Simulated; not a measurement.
## TaMo: strain energy, fitted

TaMo, Cmmm, a = 3.236 Å, b = 4.659 Å, c = 4.482 Å. The structure is a Materials Project entry; whether it is the stable form wasn't checked. The program: PBE, PAW, 420 eV, Γ-centred 14×10×10 mesh on 4 atoms, Gaussian smearing 0.10 eV; no spin polarisation. Series: biaxial strain in the a-b plane, c and atoms relaxed; x is the strain in per cent. y is the free energy over the unstrained cell, V0 = 16.893 Å³/atom.

| x (%) | y (meV/atom) |
| --- | --- |
| -3.0 | 32.04 |
| -2.0 | 14.26 |
| -1.0 | 3.63 |
| 0.0 | 0.00 |
| 1.0 | ? |
| 2.0 | 12.24 |
| 3.0 | 27.01 |

Question: Fit y = c2 x² + c3 x³ to the other rows, turn c2 into a modulus, and predict the missing energy.

Answer: Least squares on the rows shown. y = 3.2871 x² − 0.095975 x³. In eV per unit strain² c2 is 32.87; M is the biaxial modulus (E = M V0 ε²): 32.87 × 160.2 / (16.893) = 312 GPa. The unstrained cell keeps some stress along the strain, worth a slope of -0.16 meV/atom per %, which the form leaves out. At x = 1.0 the fit asked for gives 3.19 meV/atom. The run gave 3.02 meV/atom, so the fit is 0.17 meV/atom too high, within the rms miss on the fitted rows (0.21 meV/atom).

Spin–orbit coupling is left out, which can shift energies with elements as heavy as these.

Wall time of the runs with 4 atoms in the input, where recorded: PBE single point, 14 s; PBE cell relaxation (6 runs), 63 to 87 s each. They ran on one thread (processor not recorded). The times give a sense of scale, and aren't a controlled comparison. The program was a development build.
